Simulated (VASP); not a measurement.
# GaSb: on-the-fly training of a machine-learned force field

GaSb, F-43m (no. 216), 24 atoms in the cell. PBE, machine-learned force field (on-the-fly training); PAW potentials Sb, Ga (PBE set).

Atoms in the training cell: 24; Temperature the field is meant for (K): 300; Ensemble of the training: NVT, Langevin, temperature ramp.

## Input

INCAR:
```
PREC = Normal
ENCUT = 230
EDIFF = 1E-6
ISMEAR = 0
SIGMA = 0.05
ALGO = Normal
LREAL = Auto
LASPH = True
NELM = 80
NELMIN = 4
LWAVE = False
LCHARG = False
GGA = PE
KPAR = 2
NCORE = 4
IBRION = 0
NSW = 3000
POTIM = 3
TEBEG = 150
TEEND = 390
ISYM = 0
MDALGO = 3
LANGEVIN_GAMMA = 10 10
ISIF = 2
RANDOM_SEED = 712978 0 0
ML_LMLFF = True
ML_MODE = train
NWRITE = 0
ML_MCONF = 600
ML_MB = 1200
```

KPOINTS:
```
k-points
0
Monkhorst-Pack
  2 2 1
```

POSCAR:
```
GaSb
1.0
    0.000000000000      6.118000000000      6.118000000000
    6.118000000000      0.000000000000      6.118000000000
    9.177000000000      9.177000000000      0.000000000000
Sb Ga
12 12
Direct
    0.371220386438      0.376343899714      0.243860971563
    0.379046948482      0.372028956055      0.588062935690
    0.377533243229      0.379809801269      0.909846877728
    0.362273571766      0.875631017995      0.260267670751
    0.388539555745      0.863450138016      0.584768022555
    0.377379271050      0.861212824666      0.914533273232
    0.872195009313      0.370809436209      0.248679370560
    0.869086814153      0.375132558929      0.586862995793
    0.869003893964      0.364882767970      0.926089734713
    0.870600658118      0.877701186686      0.246520685657
    0.881238427916      0.868390021828      0.579309656897
    0.869411021161      0.876703490146      0.913541220719
   -0.000191700451      0.002396202568     -0.008732668782
    0.014692221453     -0.007664555655      0.331190013612
    0.005728484477     -0.016533158824      0.664626878549
   -0.009698537181      0.490197754688      0.006750961102
    0.004607549972      0.504826910949      0.328589256520
    0.004023451828      0.485198783252      0.668809745657
    0.504607138018      0.009600753014     -0.008566509807
    0.512285562841     -0.005990207702      0.341041830271
    0.497004308303     -0.002953424379      0.674160250047
    0.505020594390      0.491090382088      0.005481893384
    0.501957470584      0.504017192634      0.331889592136
    0.502230769607      0.500146295728      0.664183332083
```

Commands:
```
cat potpaw_PBE.64/Sb/POTCAR potpaw_PBE.64/Ga/POTCAR > POTCAR
# POSCAR: the crystal's sites, moved at random by about 0.06 A along each axis
mpirun -np 8 vasp_std > vasp.out
cp ML_ABN ../ML_AB.train
```

## Result

- MD steps with a DFT calculation: 122
- MD steps: 3000
- Force error on the training data while learning (meV/Å): 147.5
- Energy error on the training data while learning (meV/atom): 4.166
- Last threshold of the force error (eV/Å): 0.1493

Errors on the training data as learning went on:

| MD step | Energy (meV/atom) | Forces (meV/Å) | Stress (kbar) |
|---|---|---|---|
| 1 | 0.441 | 52.0 | 121.24 |
| 4 | 2.074 | 593.7 | 6.68 |
| 7 | 2.833 | 307.3 | 7.10 |
| 10 | 2.978 | 200.4 | 7.07 |
| 13 | 3.506 | 181.5 | 7.04 |
| 16 | 3.620 | 158.2 | 6.98 |
| 429 | 1.287 | 96.3 | 6.69 |
| 777 | 1.293 | 82.7 | 6.88 |
| 1286 | 1.556 | 90.3 | 6.73 |
| 1650 | 2.450 | 94.7 | 6.88 |
| 2166 | 4.439 | 117.4 | 6.81 |
| 2333 | 3.689 | 107.6 | 6.55 |
| 2801 | 3.458 | 128.8 | 6.26 |

DFT calculations in each fifth of the run: 28, 24, 25, 27, 18.

ML_LOGFILE:
```
ML_LOGFILE 0.2.5

* MEMORY INFORMATION ********************

Estimated memory consumption for ML force field generation (MB):

Persistent allocations for force field  :    178.0
|
|-- CMAT for basis  :     25.9
|-- SINV for basis  :      6.5
|-- FMAT for basis  :    121.4
|-- DESC for basis  :      3.1
|-- DESC product matrix  :      3.3

Persistent allocations for ab initio data     :      1.3
|
|-- Ab initio data  :      1.3
|-- Ab initio data (new)  :      0.1

Temporary allocations for sparsification  :     62.4
|
|-- SVD matrices  :     62.3

Other temporary allocations  :     17.5
|
|-- Descriptors  :      3.3
|-- Regression  :     10.9
|-- Prediction  :      3.3

Total memory consumption  :    265.6

********************

* MACHINE LEARNING SETTINGS ********************

General settings
------------------------------------------------------------
Machine learning operation mode in strings (supertag)  :         train (I) ML_MODE
Machine learning operation mode  :             0     ML_ISTART
Machine learning force field type  :        kernel     ML_TYPE
Controls the verbosity of the output at each MD step when machine learning is used  :             1     ML_OUTPUT_MODE
[... 443 lines left out ...]

Program part                                         system clock (sec)       cpu time (sec)
---------------------------------------------------|--------------------|-------------------
Setup (file I/O, parameters,...)                   |              0.226 |              0.226
Descriptor and design matrix                       |              8.759 |              8.417
Sparsification of configurations                   |              0.807 |              0.784
Regression                                         |              1.322 |              1.278
Prediction                                         |             22.697 |             21.933
---------------------------------------------------|--------------------|-------------------
TOTAL                                              |             33.811 |             32.638

********************
```

Limits: These errors are on the data that the field was fitted to, not on fresh structures; the force error is 31 % of the forces' spread, so the field can't be used as it stands; a refit of the same data may do far better and has to be tested.

VASP 6.6.1 took 526 s on 8 cores (AMD EPYC 9R45 (Zen 5)), a shared host.
